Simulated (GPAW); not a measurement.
## CoPd3: energy against volume and a worked fit

```cif
data_structure
_symmetry_space_group_name_H-M 'Pm-3m'
_symmetry_Int_Tables_number 221
_cell_length_a 3.8504
_cell_length_b 3.8504
_cell_length_c 3.8504
_cell_angle_alpha 90.000
_cell_angle_beta 90.000
_cell_angle_gamma 90.000
_cell_volume 57.08
loop_
_atom_site_label
_atom_site_type_symbol
_atom_site_symmetry_multiplicity
_atom_site_Wyckoff_symbol
_atom_site_fract_x
_atom_site_fract_y
_atom_site_fract_z
_atom_site_occupancy
Pd1 Pd 3 c 0.50000 0.50000 0.00000 1
Co1 Co 1 a 0.00000 0.00000 0.00000 1
```

The cell comes from a database or a generator and needn't be the stable form of this composition.

The cell was scaled at fixed shape and fractions and run with GPAW, PAW data sets generated for this functional, cutoff 600 eV; PBEsol, k mesh 7 × 7 × 7 on the cell of 4 atoms, fermi-dirac occupations of 0.05 eV, collinear spin, ferromagnetic start, no spin-orbit coupling. Energies are those that the program minimises, any entropy of the smearing included. For a metal such a mesh isn't converged to the digits shown. The magnetic state is the one that the start led to, which needn't be the lowest.

```csv
V (Å³/atom),energy over the lowest row (meV/atom)
13.4146,5.27
13.7000,0.00
13.9854,2.50
14.2708,11.85
14.5562,27.16
14.8417,?
15.1271,72.86
```

**Question.** Fit the third-order Birch-Murnaghan form, give V0, B0 and B′, and predict the energy left open.

**Answer.** With y = (V0/V)^(2/3), E = E0 + (9 V0 B0/16) [(y - 1)³ B′ + (y - 1)² (6 - 4y)]. Least squares through the rows shown give V0 = 13.7449 Å³/atom, E0 = -0.10 meV, B0 = 205.9 GPa (1 eV/Å³ = 160.218 GPa) and B′ = 5.33, with a largest miss of 0.01 meV. At V = 14.8417 the form with these constants gives 47.73 meV; the run gave 47.72 meV an atom.

The PBEsol equation of state behind this (4 atoms in its input) took 14 min of wall time on one thread of Arm Neoverse V2. The host was shared with other jobs, which can slow a run.
